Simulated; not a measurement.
# 47Ti nuclear quadrupole resonance in CaTi2O5

Cell: a computed structure from the Materials Project (it need not be an observed phase).

```cif
data_CaTi2O5
_symmetry_space_group_name_H-M 'Pmmn:1'
_symmetry_Int_Tables_number 59
_cell_length_a 3.6170
_cell_length_b 11.6100
_cell_length_c 4.8980
_cell_angle_alpha 90.000
_cell_angle_beta 90.000
_cell_angle_gamma 90.000
loop_
_atom_site_label
_atom_site_type_symbol
_atom_site_symmetry_multiplicity
_atom_site_Wyckoff_symbol
_atom_site_fract_x
_atom_site_fract_y
_atom_site_fract_z
Ca Ca 2 b 0.5000 0.0000 0.8621
Ti Ti 4 e 0.0000 0.8478 0.3928
O7 O 2 a 0.5000 0.5000 0.4627
O9 O 4 e 0.5000 0.8257 0.5307
O13 O 4 e 0.0000 0.1232 0.0484
```

One atom of each set is listed.

All values are calculated (DFT, r2SCAN, plane waves and PAW, scalar-relativistic, 500 eV cutoff, Γ-centred 7×2×5 k-points, Fermi–Dirac smearing 0.02 eV), not measured.

47Ti: I = 5/2, Q = 302.0 mb (year-2017 value). Static lattice, zero field.

**Question.** At which frequencies do the 47Ti NQR lines lie?

**Answer.** For I = 5/2 and η = 0 the lines are 3|C_Q|/20 and twice that; η pulls their ratio below 2. At large η the states mix, and weaker lines appear at sums of the main ones; lines under 5 % of the strongest are left out.

| site | atoms | V_zz (10²¹ V/m²) | C_Q (MHz) | η | line frequencies (MHz) |
| --- | --- | --- | --- | --- | --- |
| Ti | 4 | -1.86 | -13.6 | 0.74 | 3.00, 3.75, 6.75 |

**Question.** And for ⁴⁹Ti (I = 7/2, Q = 247.0 mb) on Ti?

**Answer.** C_Q scales with Q to -11.1 MHz, with lines at 1.44, 1.70, 2.24, 3.15 MHz.

The largest force is 0.4 eV/Å, so the atoms aren't at the calculated equilibrium and relaxing them would move these values.

The run behind this (16 atoms in its input) needed 35 s (wall time) on one thread of Intel Xeon 6975P-C (Granite Rapids). Command: `dft run input.yaml --threads 1 --pin off --max-ram 2560MiB --backend cpu --events-out ev --progress --plain --runs-dir out`. The host was shared, and the program was a development build.
